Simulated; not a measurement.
NiTe2 (Melonite):

```
Te Ni
1.0
     3.86100    0.00000    0.00000
    -1.93050    3.34372    0.00000
     0.00000    0.00000    5.29700
Te Ni
2 1
Cartesian
  1.9305 1.1146 3.9727
  0.0000 2.2291 1.3242
  0.0000 0.0000 0.0000
```

Base run:

- Program: an electronic-structure code
- Functional: LDA
- Potentials or basis: built-in PAW
- Cutoff: 420 eV
- Density cutoff: 1680 eV
- k mesh: 8 × 8 × 5
- Occupations: fermi-dirac, width 0.05 eV
- Spin: collinear spin, ferromagnetic start
- Starting moments: [0.0, 0.0, 1.0] μB

Its results: band gap on the k mesh none (metal or under the smearing width); net moment 0.00 μB per cell; largest force 0.372 eV/Å.

Q: The run is repeated on the same cell with these changes: functional from LDA to HSE03; k mesh from 8 × 8 × 5 to 4 × 4 × 3. What comes out?

A: Band gap on the k mesh none (metal or under the smearing width); net moment 0.42 μB per cell; site moments Te -0.08; Ni +0.71 μB; largest force 0.058 eV/Å.

Several settings changed at once, so the effect can't be laid on one alone.

Caveats: some runs use coarse meshes; the PAW data sets come from PBE, with cores solved anew for the run's functional, which leaves a small shift of forces and pressure; the magnetic or orbital state may not be the lowest (some runs); a cell with one magnetic atom can't hold antiferromagnetic order, which such compounds often take (some runs).

Not every run made on this cell is shown here.

Wall times with 3 atoms in the input: LDA band structure, 4.8 s on 2 threads of AMD EPYC 9R45 (Zen 5); HSE03 band structure, 4.3 min on 2 threads of Intel Xeon Platinum 8488C (Sapphire Rapids). Launch command: `dft run input.yaml --threads 2 --pin off --max-ram 5632MiB --backend cpu --events-out ev --progress --plain --runs-dir out`. This isn't a like-for-like benchmark. The hosts were shared with other jobs. The program was a development build.
